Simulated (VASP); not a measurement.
Input of a VASP 6.6.1 run:

The input INCAR:

```
SYSTEM = Sn2Ir
ALGO = Normal ; EDIFF = 1E-7
EDIFFG = -0.04 ; ENCUT = 600
GGA = PE ; IBRION = 2
ISIF = 3 ; ISMEAR = 0
LASPH = .True. ; LCHARG = .False.
LREAL = .False. ; LWAVE = .False.
NELM = 100 ; NSW = 60
PREC = Accurate ; SIGMA = 0.1
```

Contents of KPOINTS:

```
k-points
0
Gamma
  6 6 6
  0 0 0
```

File POSCAR:

```
Sn2Ir
1.0
    0.0000000000      3.1835250000      3.1835250000
    3.1835250000      0.0000000000      3.1835250000
    3.1835250000      3.1835250000      0.0000000000
Sn Ir
2 1
Direct
    0.7500000000      0.7500000000      0.7500000000
    0.2500000000      0.2500000000      0.2500000000
    0.0000000000      0.0000000000      0.0000000000
```

Potentials or basis: VASP PAW PBE potentials, release 64 (Sn_d, Ir).

The run is started by

```console
$ cat potpaw_PBE.64/Sn_d/POTCAR potpaw_PBE.64/Ir/POTCAR > POTCAR
$ mpirun -np 1 vasp_std > vasp.out
```

**Question.** Estimate the space group after relaxing (to 0.05 Å).

**Answer.** Fm-3m (No. 225).

**Question.** Estimate the band gap on the k mesh.

**Answer.** None (metal or under the smearing width).

Final structure:
```
CELL_PARAMETERS angstrom
0.00000 3.21798 3.21798
3.21798 0.00000 3.21798
3.21798 3.21798 0.00000
ATOMIC_POSITIONS crystal
Sn 0.75000 0.75000 0.75000
Sn 0.25000 0.25000 0.25000
Ir 0.00000 0.00000 0.00000
```

The run has no spin-orbit coupling, so splittings on Ir are missing.

Time and hardware: the PBE cell relaxation behind this (3 atoms in its input) needed 43 s of wall time on one MPI rank of Intel Xeon 6975P-C (Granite Rapids). The host was shared with other jobs, which can slow a run.
